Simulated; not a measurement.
Task: a phonon calculation by finite displacements of CdCl2, space group R-3m, with the program through its Python package. Give the script and its output. Level of theory: PBEsol, PAW, cutoff 320 eV, 5×5×5 k-points, fixed occupations, D4 dispersion.

```
Cd Cl
1.0
     1.92500    1.11140    5.82000
    -1.92500    1.11140    5.82000
     0.00000   -2.22280    5.82000
Cd Cl
1 2
Cartesian
  0.0000 0.0000 0.0000
  0.0000 0.0000 4.3650
  0.0000 0.0000 13.0950
```

`cdcl2.py`
```python
'''Phonons of CdCl2 by finite displacements.'''

from pathlib import Path
import warnings

import dft as az
import numpy as np

params = {
    'cutoff_ev': 320,
    'xc': 'pbesol',
    'vdw': 'd4',
    'smearing': 'fixed',
    'scf_tol': 1e-05,
    'max_iterations': 100,
    'kmesh': (5, 5, 5),
}


def main() -> None:
    warnings.simplefilter('ignore', az.DeckWarning)

    lattice = az.Lattice.of(
        (1.925, 1.111399, 5.82),
        (-1.925, 1.111399, 5.82),
        (0.0, -2.222799, 5.82),
    )
    sites = [
        ('Cd', (0.0, 0.0, 0.0)),
        ('Cl', (0.25, 0.25, 0.25)),
        ('Cl', (0.75, 0.75, 0.75)),
    ]
    crystal = az.Crystal(lattice=lattice)
    for symbol, position in sites:
        crystal = crystal.atom(symbol, position)

    # the cell itself: zone-centre modes alone
    setup = (
        crystal.calculation()
        .accuracy('medium')
        .initial_density(normalization='cell')
        .basis(params['cutoff_ev'])
        .functional(params['xc'], dispersion=params['vdw'])
        .occupations(params['smearing'])
        .scf(tolerance=params['scf_tol'], max_iterations=params['max_iterations'])
        .kpoints(*params['kmesh'])
        .phonons('fd', supercell=1)
    )
    res = setup.run(runs_dir='out')
    folder = Path(res.output_folder) / 'results'
    ph = res.phonons

    for mode, w in enumerate(ph.gamma_omega_inv_cm, start=1):
        print(f'Gamma mode {mode:2d}: {w:8.1f} 1/cm  {w / 33.35641:7.3f} THz')
    print(f'{ph.n_members} displaced supercells, sum-rule residual {ph.asr_residual_pre_ev_ang2:.1e} eV/A^2')
    optical = np.sort(ph.gamma_omega_inv_cm)
    print('imaginary modes at Gamma:', int((optical < -10).sum()), '- highest mode', round(float(optical[-1]), 1), '1/cm')


if __name__ == '__main__':
    main()
```

Output of `python cdcl2.py`:
```text
Gamma mode  1:      0.0 1/cm    0.000 THz
Gamma mode  2:      0.0 1/cm    0.000 THz
Gamma mode  3:      0.0 1/cm    0.000 THz
Gamma mode  4:    115.4 1/cm    3.461 THz
Gamma mode  5:    115.4 1/cm    3.461 THz
Gamma mode  6:    136.4 1/cm    4.090 THz
Gamma mode  7:    136.4 1/cm    4.090 THz
Gamma mode  8:    195.8 1/cm    5.870 THz
Gamma mode  9:    215.4 1/cm    6.459 THz
3 displaced supercells, sum-rule residual 2.6e-04 eV/A^2
imaginary modes at Gamma: 0 - highest mode 215.4 1/cm
```

The settings weren't tested for convergence. The cutoff lies under the one recommended for these potentials. The cell isn't relaxed first, so the values belong to this volume. Of the deposited cell: the entry's cell lengths or inner coordinates differ somewhat from later room-temperature determinations. No non-analytic term is added, so at the zone centre the longitudinal optical modes of a polar crystal aren't split off. The structure is a deposited one; some such entries were measured under pressure or heat, so a shift against it needn't be the functional's error alone. The structure is taken as given and the supercell is small; imaginary modes can come from an unrelaxed or unstable start. The script silences the warnings on its input, which a real study should read. Wall time of the script: 13 s on 1 thread of Arm Neoverse V1, with other jobs on the host, peak memory 0.44 GiB.
